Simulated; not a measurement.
## CuCl: equation of state with LDA

CuCl:

```
Cu Cl
1.0
     3.91000    0.00000    0.00000
    -1.95500    3.38616    0.00000
     0.00000    0.00000    6.42000
Cu Cl
2 2
Direct
  0.66667 0.33333 0.50000
  0.33333 0.66667 0.00000
  0.66667 0.33333 0.88500
  0.33333 0.66667 0.38500
```

```
Program             : unnamed code
Task                : equation of state
Functional          : LDA
Potentials or basis : all-electron LAPW, scalar-relativistic
Basis error allowed : 0.002 eV/atom
k mesh              : 8 × 8 × 4
Occupations         : fermi-dirac, width 0.05 eV
Spin                : no spin polarisation
```

The equilibrium volume is outside the volumes run.

Energy against volume, from the lowest point:
```csv
volume (Å³/atom),energy (meV/atom)
19.975,0.00
20.400,18.27
20.825,38.38
21.250,60.07
21.675,83.11
22.100,107.28
22.525,132.40
```

All runs of the series together: 2.2 min on 2 threads of Arm Neoverse V2, on a shared host.

Caveat: the run has no spin polarisation.
